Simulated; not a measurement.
## MgF2 with hydrogen replacing F, one structure, two calculations

Cell: a supercell of MgF2 (rutile type, P4_2/mnm) built from an entry of the Crystallography Open Database (COD), with the ions relaxed around the defect (PBE).

Space group Pmm2 (No. 25); a = 6.5407, b = 9.1560, c = 6.5407 Å.

| site | Wyckoff | site symmetry | x | y | z |
| --- | --- | --- | --- | --- | --- |
| Mg1 | 1a | mm2 | 0.0000 | 0.0000 | 0.0060 |
| Mg2 | 2g | m.. | 0.0000 | 0.3332 | 0.9994 |
| Mg4 | 1c | mm2 | 0.5000 | 0.0000 | 0.4997 |
| Mg5 | 2h | m.. | 0.5000 | 0.3332 | 0.4995 |
| Mg7 | 2g | m.. | 0.0000 | 0.1645 | 0.4970 |
| Mg8 | 1b | mm2 | 0.0000 | 0.5000 | 0.5002 |
| Mg10 | 2h | m.. | 0.5000 | 0.1666 | 0.0004 |
| Mg11 | 1d | mm2 | 0.5000 | 0.5000 | 0.9992 |
| H | 1a | mm2 | 0.0000 | 0.0000 | 0.3049 |
| F14 | 2g | m.. | 0.0000 | 0.3334 | 0.3022 |
| F16 | 1c | mm2 | 0.5000 | 0.0000 | 0.8027 |
| F17 | 2h | m.. | 0.5000 | 0.3328 | 0.8024 |
| F19 | 4i | 1 | 0.3026 | 0.1662 | 0.4983 |
| F20 | 2f | .m. | 0.3028 | 0.5000 | 0.5001 |
| F22 | 4i | 1 | 0.8028 | 0.1662 | 0.0031 |
| F23 | 2f | .m. | 0.8028 | 0.5000 | 0.9985 |
| F25 | 1a | mm2 | 0.0000 | 0.0000 | 0.6992 |
| F26 | 2g | m.. | 0.0000 | 0.3319 | 0.6963 |
| F28 | 1c | mm2 | 0.5000 | 0.0000 | 0.1972 |
| F29 | 2h | m.. | 0.5000 | 0.3336 | 0.1968 |

One atom of each set is listed; the run and its k-mesh use a cell of 36 atoms with edges of 6.54, 6.54, 9.16 Å.

First run. Method: Kohn–Sham DFT, PBE, plane waves and PAW, scalar-relativistic, 420 eV cutoff, Γ-centred 3×3×2 k-points, Fermi–Dirac smearing 0.01 eV.

```
site  V_zz (10²¹ V/m²)     η
 Mg1             -0.74  0.28
 Mg4              0.70  0.22
 Mg7              0.84  0.09
   H             -0.52  0.64
 F14             -4.94  0.30
 F16             -4.94  0.34
 F17             -4.91  0.34
 F19             -4.91  0.36
 F20             -4.91  0.35
 F22             -4.87  0.34
 F23             -4.92  0.34
 F26             -4.92  0.34
 F28             -4.89  0.35
 F29             -4.93  0.35
```

Second run. The same atoms and settings, except that the functional is r2SCAN and the cutoff is 500 eV.

**Question.** What does the second run give?

**Answer.** 

```csv
site,V_zz,η,change of V_zz
Mg1,-0.70,0.29,+0.04
Mg4,0.69,0.20,-0.01
Mg7,0.81,0.13,-0.03
H,-0.52,0.64,0.00
F14,-4.76,0.27,+0.18
F16,-4.77,0.30,+0.17
F17,-4.74,0.31,+0.17
F19,-4.74,0.32,+0.17
F20,-4.74,0.31,+0.17
F22,-4.71,0.30,+0.16
F23,-4.74,0.31,+0.18
F26,-4.75,0.30,+0.17
F28,-4.74,0.31,+0.15
F29,-4.76,0.32,+0.17
```

The largest change of V_zz is on F14, from -4.94 to -4.76. In per cent, |V_zz| changes by -5 to -3 on Mg, +1 on H, -4 to -3 on F (all sites that start above 0.5). The table leaves out 6 of the 20 sites, with |V_zz| up to 5.05; their tensors move by 0.19 at most along any direction. The statements above cover all sites.

The defect repeats with the cell of 36 atoms, so it feels its images: sites between two images don't show the values beside a lone defect, and zeros or small values of η there can come from the images' arrangement. F and Mg carry a gradient in the pure host already, so the values there aren't the defect's effect alone. The relaxation keeps the site symmetry mm2 of the start, so the impurity can move only along its axis; a start off the site could end lower.

Of two timed runs behind this (inputs of 36 atoms), the shorter took 48 s of wall time and the longer 61 s, on one thread of AMD EPYC 9R45 (Zen 5). Launch command: `dft run input.yaml --threads 1 --pin off --max-ram 3072MiB --backend cpu --events-out ev --progress --plain --runs-dir out`. The machines were shared, so the times are rough. The program was a development build.
